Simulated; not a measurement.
**Calculated quadrupolar parameters for LaRhO3**

The cell is a computed structure from the Materials Project (it need not be an observed phase), its atoms then relaxed with PBE in this cell.

```cif
data_LaRhO3
_symmetry_space_group_name_H-M 'Pnma'
_symmetry_Int_Tables_number 62
_cell_length_a 5.7616
_cell_length_b 7.9019
_cell_length_c 5.5048
_cell_angle_alpha 90.000
_cell_angle_beta 90.000
_cell_angle_gamma 90.000
loop_
_atom_site_label
_atom_site_type_symbol
_atom_site_symmetry_multiplicity
_atom_site_Wyckoff_symbol
_atom_site_fract_x
_atom_site_fract_y
_atom_site_fract_z
La La 4 c 0.5666 0.7500 0.4822
Rh Rh 4 b 0.0000 0.5000 0.5000
O9 O 8 d 0.1983 0.4491 0.8081
O17 O 4 c 0.0244 0.2500 0.3990
```

One atom of each set is listed.

Method: Kohn–Sham DFT, PBE, plane waves and PAW, scalar-relativistic, 420 eV cutoff, Γ-centred 4×3×4 k-points, Fermi–Dirac smearing 0.02 eV.

C_Q = eQV_zz/h, which is 24.18 MHz for Q = 1 b and V_zz = 10²¹ V/m²; η = (V_xx − V_yy)/V_zz. ν_Q = 3|C_Q|/[2I(2I − 1)].

La-139: I = 7/2, Q = 206.0 mb; O-17: I = 5/2, Q = -25.58 mb. Q values from Pyykkö, Mol. Phys. 116, 1328 (2018).

Task: Give the quadrupolar parameters of the distinct sites.

Result: 

```json
{"site": "La", "atoms": "4", "first shell": "8 O at 2.35–2.75 Å", "C_Q (MHz)": "-48.4", "η": "0.31", "ν_Q (MHz)": "3.45"}
{"site": "O9", "atoms": "8", "first shell": "2 Rh at 2.07–2.08 Å, 1 La at 2.39 Å; also 2 La at 2.62–2.75 Å", "C_Q (MHz)": "-7.07", "η": "0.30", "ν_Q (MHz)": "1.06"}
{"site": "O17", "atoms": "4", "first shell": "2 Rh at 2.06 Å, 2 La at 2.35–2.45 Å; also 1 La at 3.25 Å", "C_Q (MHz)": "-6.97", "η": "0.46", "ν_Q (MHz)": "1.05"}
```

Rh has no stable isotope with a ground-state quadrupole moment in the table, so these sites are left out.

Without spin–orbit coupling (the program notes it for La and Rh) the gradients can shift by some per cent, and by up to a factor of two, as the program warns.

Time and hardware: the run behind this (20 atoms in its input) needed 73 s on one thread of Intel Xeon Platinum 8488C (Sapphire Rapids), with a peak memory of 0.88 GiB. The command was `dft run input.yaml --threads 1 --pin off --max-ram 3072MiB --backend cpu --events-out ev --progress --plain --runs-dir out`. The host was shared with other jobs. The program was a development build.
